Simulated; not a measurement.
Crystal: CdTe.

```xyz
4
Lattice="4.6333 0.0000 0.0000 -2.3166 4.0125 0.0000 0.0000 0.0000 7.6024" Properties=species:S:1:pos:R:3 pbc="T T T"
Te    2.3166    1.3375    6.6494
Te    0.0000    2.6750    2.8481
Cd    2.3166    1.3375    3.8040
Cd    0.0000    2.6750    0.0028
```

Measurements of this composition are mostly on another form, of space group No. 216.

Base run:

* Program: an electronic-structure code
* Functional: r2SCAN
* Potentials or basis: all-electron LAPW, scalar-relativistic
* Cutoff: 226 eV (chosen from the basis error)
* Basis error allowed: 0.002 eV/atom
* k mesh: 7 × 7 × 4
* Occupations: fermi-dirac, width 0.05 eV
* Spin: no spin polarisation

Its results: band gap on the k mesh 1.21 eV, direct; pressure -0.1 GPa.

After a change of settings the same cell gave: band gap on the k mesh 0.43 eV, direct; pressure -2.7 GPa. Which change was it?
A. functional from r2SCAN to PBEsol
B. functional from r2SCAN to PBE
C. functional from r2SCAN to LDA

C.

r2SCAN gives the wider gap, since meta-GGAs in the generalised Kohn-Sham scheme recover part of the derivative discontinuity.

Caveats: spin-orbit coupling is left out, which moves the levels of the heavy elements.

Wall time of the runs with 4 atoms in the input: LDA band structure, 48 s; PBEsol band structure, 49 s; PBE band structure, 50 s; r2SCAN band structure, 55 s. They ran on 2 threads of Arm Neoverse V1. Each time covers all that its run computed. The hosts were shared, and the program was a development build.
